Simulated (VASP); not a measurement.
Y2C:

```xyz
3
Lattice="1.8124 1.0464 5.9880 -1.8124 1.0464 5.9880 0.0000 -2.0928 5.9880" Properties=species:S:1:pos:R:3 pbc="T T T"
Y     0.0000    0.0000   13.3305
Y     0.0000    0.0000    4.6335
C     0.0000    0.0000    0.0000
```

* Program: VASP 6.6.1
* Task: relaxation of cell and atoms
* Functional: LDA
* Potentials or basis: VASP PAW LDA potentials, release 64 (Y_sv, C)
* Cutoff: 600 eV
* k mesh: 9 × 9 × 9
* Occupations: fermi-dirac, width 0.05 eV
* Spin: no spin polarisation

At the start: pressure -5.2 GPa; volume 22.71 Å³/atom.

Problem. How do energy, volume and symmetry change on relaxing?

Solution. Over 11 steps the energy falls by 31.7 meV/atom and the volume is 21.62 Å³/atom (-4.8 %); space group R-3m (No. 166, to 0.05 Å).

The path:
| step | energy change (eV) | largest force (eV/Å) | pressure (GPa) | volume (Å³) |
| --- | --- | --- | --- | --- |
| 1 | 0.0000 | 0.7065 | -5.23 | 68.14 |
| 2 | -0.0201 | 0.7169 | 6.01 | 61.08 |
| 3 | -0.0838 | 0.0115 | 0.23 | 64.23 |
| 4 | -0.0838 | 0.0046 | 0.36 | 64.15 |
| 5 | -0.0920 | 0.1037 | 0.32 | 64.16 |
| 6 | -0.0924 | 0.1379 | 0.31 | 64.16 |
| 7 | -0.0944 | 0.0890 | 0.07 | 64.53 |
| 8 | -0.0951 | 0.0296 | -0.23 | 65.01 |
| 9 | -0.0951 | 0.0345 | -0.21 | 64.97 |
| 10 | -0.0950 | 0.0560 | 0.26 | 64.74 |
| 11 | -0.0952 | 0.0036 | -0.01 | 64.87 |

Final structure:
```xyz
3
Lattice="1.7613 1.0169 6.0367 -1.7613 1.0169 6.0367 0.0000 -2.0338 6.0367" Properties=species:S:1:pos:R:3 pbc="T T T"
Y     0.0000    0.0000   13.4020
Y     0.0000    0.0000    4.7082
C     0.0000    0.0000    0.0000
```

Run time: the LDA cell relaxation behind this (3 atoms in its input) took 39 min of wall time on one MPI rank of Intel Xeon Platinum 8488C (Sapphire Rapids). Launch command: `mpirun -np 1 vasp_std > vasp.out`. The host was shared with other jobs, which can slow a run.
